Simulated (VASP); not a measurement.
CuCl: single point with PBE

CuCl:

```xyz
4
Lattice="3.9100 0.0000 0.0000 -1.9550 3.3862 0.0000 0.0000 0.0000 6.4200" Properties=species:S:1:pos:R:3 pbc="T T T"
Cu    1.9433    1.1335    3.2217
Cu    0.0519    2.2718   -0.0143
Cl    1.9680    1.1776    5.7597
Cl   -0.0368    2.2570    2.4517
```

The cell isn't the ideal one: atoms moved at random, drawn with an rms of 0.05 Å.

| Property | Result |
| --- | --- |
| Program | VASP 6.6.1 |
| Task | single point |
| Functional | PBE |
| Potentials or basis | VASP PAW PBE potentials, release 64 (Cu, Cl) |
| Cutoff | 520 eV |
| k mesh | 8 × 8 × 4 |
| Occupations | fermi-dirac, width 0.05 eV |
| Spin | no spin polarisation |
| Further INCAR settings | ALGO = Normal; EDIFF = 1e-07; NBANDS = 26 |

```json
{"Pressure": "-2.2 GPa", "Largest force": "0.304 eV/Å", "Band gap on the k mesh": "0.46 eV, direct"}
```

Forces on the atoms (eV/Å):
```
Cu  -0.028 -0.010  0.024
Cu  -0.077  0.063  0.077
Cl   0.058 -0.088 -0.286
Cl   0.047  0.035  0.185
```

Stress tensor (GPa, compression positive):
```
-1.77 -0.06 -0.14
-0.06 -2.29  0.07
-0.14  0.07 -2.57
```

Levels at points of the mesh, in eV from the valence-band top:
```csv
k point,band 15,band 16,band 17,band 18,band 19,band 20,band 21,band 22
"(0.00, 0.00, 0.00)",-0.39,-0.29,-0.01,0.00,0.46,2.50,6.33,6.61
"(0.50, 0.00, 0.00)",-1.00,-0.99,-0.60,-0.57,3.22,3.84,4.87,5.55
"(0.00, 0.50, 0.00)",-0.99,-0.97,-0.58,-0.56,3.14,3.85,4.66,5.59
"(0.50, 0.50, 0.00)",-1.02,-0.99,-0.60,-0.59,3.17,3.91,4.69,5.58
"(0.00, 0.00, 0.50)",-0.25,-0.23,-0.19,-0.17,1.97,2.04,5.40,6.03
"(0.50, 0.00, 0.50)",-0.82,-0.80,-0.76,-0.74,3.12,3.33,4.98,5.37
"(0.00, 0.50, 0.50)",-0.82,-0.79,-0.75,-0.73,3.19,3.40,4.88,5.26
"(0.50, 0.50, 0.50)",-0.88,-0.83,-0.77,-0.71,3.19,3.39,4.97,5.24
```

It took 7.1 min on 1 thread of Intel(R) Xeon(R) Platinum 8375C CPU @ 2.90GHz (Ice Lake), on a shared host, peak memory 0.36 GiB.
